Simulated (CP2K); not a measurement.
Crystal: NbRu.

```xyz
2
Lattice="3.0000 0.0000 0.0000 0.0000 3.0000 0.0000 0.0000 0.0000 3.3800" Properties=species:S:1:pos:R:3 pbc="T T T"
Ru    1.5000    1.5000    1.6900
Nb    0.0000    0.0000    0.0000
```

```yaml
Program: CP2K 2026.2
Task: single point
Functional: PBE
Potentials_or_basis: POTENTIAL_UZH Ru GTH-PBE-q16, Nb GTH-PBE-q13; TZVP-MOLOPT-PBE-GTH basis
Density_cutoff: 6123 eV
k_mesh: 9 × 9 × 8
Occupations: fermi-dirac, width 0.05 eV
Spin: no spin polarisation
```

On this cell: pressure 15.3 GPa; largest force under 0.003 eV/Å; band gap on the k mesh none (metal or under the smearing width).

The same run follows on a disturbed copy (atoms moved at random, drawn with an rms of 0.05 Å):

```
CELL_PARAMETERS angstrom
3.00000 0.00000 0.00000
0.00000 3.00000 0.00000
0.00000 0.00000 3.38000
ATOMIC_POSITIONS crystal
Ru 0.49761 0.51163 0.51026
Nb 0.98821 0.99685 0.99057
```

Question: What does the disturbed cell give?

Answer: The energy (extrapolated to zero smearing) moves by +9.0 meV/atom; pressure 15.9 GPa; largest force 0.431 eV/Å; band gap on the k mesh none (metal or under the smearing width).

Forces on the atoms (eV/Å):
```
Ru  -0.155 -0.241 -0.322
Nb   0.156  0.241  0.322
```

Stress tensor (GPa, compression positive):
```
16.70  0.05  0.06
 0.05 16.47  0.10
 0.06  0.10 14.54
```

Caveats: the basis of atomic orbitals isn't converged, which shifts pressures, moduli and gaps; so large a pressure means that the cell lies far from this level's equilibrium, or that cutoff or potentials fall short (some runs).

Time and hardware: of two timed runs behind this (PBE single point; inputs of 2 atoms), the shorter needed 1.8 min of wall time and the longer 2.5 min, on one thread of Arm Neoverse V1. Launch command: `OMP_NUM_THREADS=1 cp2k.psmp -i nbru_scf.inp -o nbru_scf.out`. The hosts were shared, so the times are rough.
